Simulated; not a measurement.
Input of a run:

input.yaml

```yaml
crystal:
  lattice:
    - [4.695, 0.0, 0.0]
    - [-2.3475, 4.0659892708, 0.0]
    - [0.0, 0.0, 7.724]
  atoms:
    - { symbol: Eu, position: [0.0, 0.0, 0.0], spin: 7.0 }
    - { symbol: Sb, position: [0.3333333333, 0.6666666667, 0.2529] }
    - { symbol: Sb, position: [0.6666666667, 0.3333333333, 0.7471] }
    - { symbol: Mg, position: [0.6666666667, 0.3333333333, 0.3692] }
    - { symbol: Mg, position: [0.3333333333, 0.6666666667, 0.6308] }
hamiltonian:
  xc: pbe
  pseudopotentials: { kind: paw }
  hubbard: { sites: [{ species: Eu, l: f, u_eff: 4.0 }] }
magnetization:
  spin_polarized: true
kpoints:
  mp_grid: { grid: [5, 5, 3] }
scf:
  occupations: { method: fermi_dirac, width: 0.05 }
output:
  forces: true
  stress: true
  eigenvalues: true
  write_density: true
  write_potential: true
  elf: true
  volumetric_format: npy
```

Potentials or basis: built-in PAW.

The run is started by

```bash
$ dft run input.yaml --threads 2 --pin off --max-ram 5632MiB --backend cpu --events-out ev --progress --plain --runs-dir out
```

Predict the band gap on the k mesh.

0.51 eV, indirect (least direct gap 1.29 eV).

Estimate the pressure.

0.9 GPa.

Forces on the atoms (eV/Å):
```
Eu   0.000  0.000  0.000
Sb   0.000  0.000 -0.058
Sb   0.000  0.000  0.058
Mg   0.000  0.000  0.039
Mg   0.000  0.000 -0.039
```

Caveat: the magnetic or orbital state may not be the lowest; odd divisions of the mesh miss points on the zone boundary, where band edges often lie, so the gap on the mesh can be too wide; spin-orbit coupling is left out, which moves the levels of the heavy elements; a cell with one magnetic atom can't hold antiferromagnetic order, which such compounds often take. The state reached can hang on the start; a lower one may exist.

The gap isn't set beside the measured one, since this odd mesh misses points on the zone boundary.

Run time: the PBE+U single point behind this (5 atoms in its input) took 23 s of wall time on 2 threads of AMD EPYC 7R43 (Zen 3), with a peak memory of 0.57 GiB. The host was shared, and the program was a development build.
